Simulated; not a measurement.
# InP: the effect of functional

Crystal: InP.

```
In P
1.0
     4.14014    0.00000    0.00000
    -2.07007    3.58546    0.00000
     0.00000    0.00000    6.79408
In P
2 2
Cartesian
  0.0000 2.3903 0.0013
  2.0701 1.1952 3.3984
  0.0000 2.3903 2.5465
  2.0701 1.1952 5.9435
```

Measurements of this composition are mostly on another form, of space group No. 216.

The cell isn't the ideal one: volume scaled by 0.98.

Alike in all runs:

```yaml
Program: an electronic-structure code
Task: single point
Potentials_or_basis: all-electron LAPW, scalar-relativistic
Basis_error_allowed: 0.002 eV/atom
k_mesh: 7 × 7 × 4
Occupations: fermi-dirac, width 0.05 eV
Spin: no spin polarisation
```

```csv
functional,cutoff,gap on the mesh (eV),pressure (GPa)
LDA,225 eV (chosen from the basis error),0.53,-1.4
PBEsol,224 eV (chosen from the basis error),?,?
r2SCAN,224 eV (chosen from the basis error),1.23,1.5
```

What does the run with functional PBEsol give?

gap on the mesh 0.67 eV; pressure 0.4 GPa.

Caveats: spin-orbit coupling is left out, which moves the levels of the heavy elements.

Runs at the PBE level aren't shown here.

Wall time of the runs with 4 atoms in the input: LDA single point, 20 s; PBEsol single point, 22 s; r2SCAN single point, 23 s. They ran on 2 threads of Arm Neoverse V1. The times give a sense of scale, and aren't a controlled comparison. The hosts were shared, and the program was a development build.
